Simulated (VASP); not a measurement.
A run of VASP 6.6.1 is set up as follows.

Contents of INCAR:

```
PREC = Accurate
ENCUT = 600
EDIFF = 1E-6
ISMEAR = 0
SIGMA = 0.03
LREAL = F
LASPH = T
NELM = 80
ALGO = Normal
ISIF = 3
LWAVE = F
LCHARG = F
GGA = PS
IBRION = 2
NSW = 90
EDIFFG = -0.01
```

The input KPOINTS:

```
Automatic mesh
0
Gamma
  10 10 10
```

The input POSCAR:

```
GaBi
1.0
    0.0000000000      3.1826642500      3.1826642500
    3.1826642500      0.0000000000      3.1826642500
    3.1826642500      3.1826642500      0.0000000000
Ga Bi
1 1
Direct
    0.2500000000      0.2500000000      0.2500000000
    0.0000000000      0.0000000000      0.0000000000
```

Potentials or basis: VASP PAW PBE potentials, release 64 (Ga_d, Bi_d).

Launch:

```bash
$ cat potpaw_PBE.64/Ga_d/POTCAR potpaw_PBE.64/Bi_d/POTCAR > POTCAR
$ mpirun -np 1 vasp_std > vasp.out
```

Q: What does it give for the relaxed cell?

A: a = 4.476 Å, b = 4.476 Å, c = 4.476 Å, α = 60.00°, β = 60.00°, γ = 60.00°.

Q: What does it give for the space group after relaxing (to 0.05 Å)?

A: F-43m (No. 216).

Final structure:
```cif
data_structure
_symmetry_space_group_name_H-M 'P 1'
_symmetry_Int_Tables_number 1
_cell_length_a 4.4764
_cell_length_b 4.4764
_cell_length_c 4.4764
_cell_angle_alpha 60.000
_cell_angle_beta 60.000
_cell_angle_gamma 60.000
_cell_volume 63.43
loop_
_atom_site_label
_atom_site_type_symbol
_atom_site_fract_x
_atom_site_fract_y
_atom_site_fract_z
_atom_site_occupancy
Ga1 Ga 0.25000 0.25000 0.25000 1
Bi1 Bi 0.00000 0.00000 0.00000 1
```

The PBEsol cell relaxation behind this (2 atoms in its input) took 65 s (wall time) on one MPI rank of Intel Xeon Platinum 8259CL (Skylake/Cascade Lake). The host was shared, so the time is rough.
